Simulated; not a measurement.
Runs of the program on VO2. The structure is monoclinic, space group C2/m (No. 12). The conventional cell has a = 12.030 Å, b = 3.693 Å, c = 6.420 Å, α = 90.00°, β = 106.10°, γ = 90.00°. V (site symmetry m) has 5 O at 1.83 to 1.92 Å as nearest neighbours. Around V (site symmetry m) lie 1 O at 1.66 Å. O (site symmetry m) is surrounded by 4 V at 1.97 to 2.18 Å. O (site symmetry m) is surrounded by 3 V at 1.83 to 1.96 Å. O (site symmetry m) has 1 V at 1.66 Å as nearest neighbours. Around O (site symmetry m) lie 3 V at 1.92 to 1.97 Å.

```tsv
task	level	cell	points for each segment of the path	gap on the mesh (eV)	pressure (GPa)	moment (μB)	relaxed volume (Å³/atom)	largest force (eV/Å)
band structure	BLYP	as given	10	none	9.5	4.00	-	3.29
relaxation of cell and atoms	revPBE	relaxed	-	-	0.0	4.00	(b)	0.01
relaxation of cell and atoms	PBE+D3(BJ)	relaxed	-	none	0.0	4.00	11.24	-
relaxation of cell and atoms	RPBE+D3(BJ)	relaxed	-	-	0.0	4.00	10.82	0.01
relaxation of cell and atoms	BLYP	relaxed	-	none	0.0	4.00	(a)	0.01
```

Alike in all rows: potentials or basis built-in PAW; spin collinear, ferromagnetic start; k mesh 8 × 8 × 5; cutoff (eV) 420; smearing fermi-dirac 0.05 eV.

Task: Fill in the values left out.

Result: (a) 11.77; (b) 11.65.

Caveats: the PAW data sets come from PBE, with cores solved anew for the run's functional, which leaves a small shift of forces and pressure (some runs); the plane-wave basis is chosen anew once the cell has moved, so the energies of steps on either side of that aren't comparable (some runs); semilocal functionals often make such compounds metallic where correlation or magnetic order opens a gap, which also shifts bond lengths (some runs); forces of over 1 eV/Å show positions far from the minimum, so gaps and moduli don't describe the material at rest (some runs); pairwise dispersion overbinds metals, which lowers pressure and volume (some runs).

A gap of «none» marks a metal or a gap under the smearing width.

Wall times with 12 atoms in the input: BLYP band structure, 2.6 min; RPBE+D3(BJ) cell relaxation, 13 min; PBE+D3(BJ) cell relaxation, 13 min; revPBE cell relaxation, 15 min; BLYP cell relaxation, 16 min. They ran on 4 threads of Intel Xeon at 2.5 GHz (Skylake/Cascade Lake). Launch command: `dft run input.yaml --threads 4 --pin off --max-ram 11264MiB --backend cpu --events-out ev --progress --plain --runs-dir out`. Each time covers all that its run computed. The hosts were shared with other jobs. The program was a development build.
